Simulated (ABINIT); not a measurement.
Runs of ABINIT 10.8.3 (patched build) on SnAu (Yuanjiangite). Symmetry: P6_3/mmc, No. 194, hexagonal system. Conventional cell: a = 4.314 Å, b = 4.314 Å, c = 5.512 Å, α = 90.00°, β = 90.00°, γ = 120.00°. Au (site symmetry -3m) is surrounded by 2 Au at 2.76 Å and 6 Sn at 2.85 Å. Sn (site symmetry -6m2) is surrounded by 6 Au at 2.85 Å. 

```csv
level,potentials or basis,k mesh,mesh quality,gap on the mesh (eV),pressure (GPa)
LDA,JTH PAW LDA v2.0,4 × 4 × 3,coarse,none,-1.2
PBEsol,JTH PAW PBE v2.0,3 × 3 × 2,coarse,none,2.1
PBEsol,JTH PAW PBE v2.0,6 × 6 × 4,not flagged,none,(a)
PBE,JTH PAW PBE v2.0,6 × 6 × 4,not flagged,none,6.3
```

Alike in all rows: task single point; no spin polarisation; cell as given; cutoff (eV) 680; smearing fermi-dirac 0.05 eV.

Q: Fill in the values left out.

A: (a) 1.3.

Caveats: some runs use coarse meshes; the PAW data sets were made with another functional, which shifts forces and pressure a little (some runs).

A k mesh can miss the band edges, and the runs leave out spin-orbit coupling on Au, Sn.

A gap of «none» marks a metal or a gap under the smearing width.

Wall times with 4 atoms in the input: LDA single point, 88 s; PBEsol single point (2 runs), 80 s to 4.5 min each; PBE single point, 3.3 min. They ran on one thread of Arm Neoverse V1. Launch command: `abinit run.abi > log 2>&1`. Each time covers all that its run computed. The hosts were shared with other jobs.
